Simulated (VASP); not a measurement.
# Find the fault: Rh, RPA pressure from two volumes

Rh, Fm-3m (no. 225), 1 atom in the cell. PBE, RPA total energies; PAW potentials Rh_GW (PBE set).

The run ends normally, but its results are wrong: RPA pressure 30.33 in place of 3.56 GPa.

The input:

INCAR.step1:
```
SYSTEM = Rh
ISMEAR   = 0              ! smearing method
SIGMA    = 0.1            ! smearing width, eV
EDIFF    = 1E-8           ! SCF threshold, eV
PREC     = Accurate       ! precision mode
LASPH    = .True.         ! aspherical terms in the spheres
LREAL    = .False.        ! projectors in reciprocal space
LCHARG   = .False.        ! write CHGCAR
ENCUT    = 250            ! plane-wave cutoff, eV
GGA      = PE             ! functional
LWAVE    = .True.         ! write WAVECAR
ALGO     = Normal         ! electronic algorithm
KPAR     = 8             
```

INCAR.step2, as INCAR.step1 but for:
```
- LWAVE = .True.
- ALGO = Normal
+ ALGO = Eigenval
+ NELM = 1
+ LWAVE = .False.
+ PRECFOCK = Fast
+ LHFCALC = .True.
+ AEXX = 1.0
+ ALDAC = 0.0
+ AGGAC = 0.0
```

INCAR.step3, as INCAR.step2 but for:
```
- ALGO = Eigenval
- NELM = 1
- LHFCALC = .True.
- AEXX = 1.0
- ALDAC = 0.0
- AGGAC = 0.0
- KPAR = 8
+ ALGO = ACFDT
+ NOMEGA = 16
+ LOPTICS = .True.
```

KPOINTS:
```
Automatic mesh
0
Gamma
  6 6 6
  0 0 0
```

POSCAR.step1:
```
Rh
1.0
    0.0000000000      1.8786784872      1.8786784872
    1.8786784872      0.0000000000      1.8786784872
    1.8786784872      1.8786784872      0.0000000000
Rh
1
Direct
    0.0000000000      0.0000000000      0.0000000000
```

POSCAR.step4:
```
Rh
1.0
    0.0000000000      1.9166418162      1.9166418162
    1.9166418162      0.0000000000      1.9166418162
    1.9166418162      1.9166418162      0.0000000000
Rh
1
Direct
    0.0000000000      0.0000000000      0.0000000000
```

Commands (each step's output is kept before the next begins):
```
cat potpaw_PBE.64/Rh_GW/POTCAR > POTCAR
cp INCAR.step1 INCAR
cp POSCAR.step1 POSCAR
mpirun -np 8 vasp_std > vasp.out
cp INCAR.step2 INCAR
mpirun -np 8 vasp_std > vasp.out
rm WAVECAR CHG
cp INCAR.step3 INCAR
mpirun -np 8 vasp_std > vasp.out
rm WAVECAR CHG
cp INCAR.step1 INCAR
cp POSCAR.step4 POSCAR
mpirun -np 8 vasp_std > vasp.out
cp INCAR.step2 INCAR
mpirun -np 8 vasp_std > vasp.out
rm WAVECAR CHG
cp INCAR.step3 INCAR
mpirun -np 8 vasp_std > vasp.out
```

## Answer

Cause: the k.p long-wave term, which fails for metals, switched on.

Changes that mend it:
```
(steps 3 and 6)
- LOPTICS = True
+ ESF_SPLINES = True
```

The working inputs serve as the yardstick here. Their own meshes and cutoffs needn't be converged.

Cost: 3 timed runs behind this took 1.9 to 80 min of wall time each, on 8 MPI ranks of Intel Xeon Platinum 8375C (Ice Lake). Among them: PBE relaxation, 80 min. The hosts were shared with other jobs.
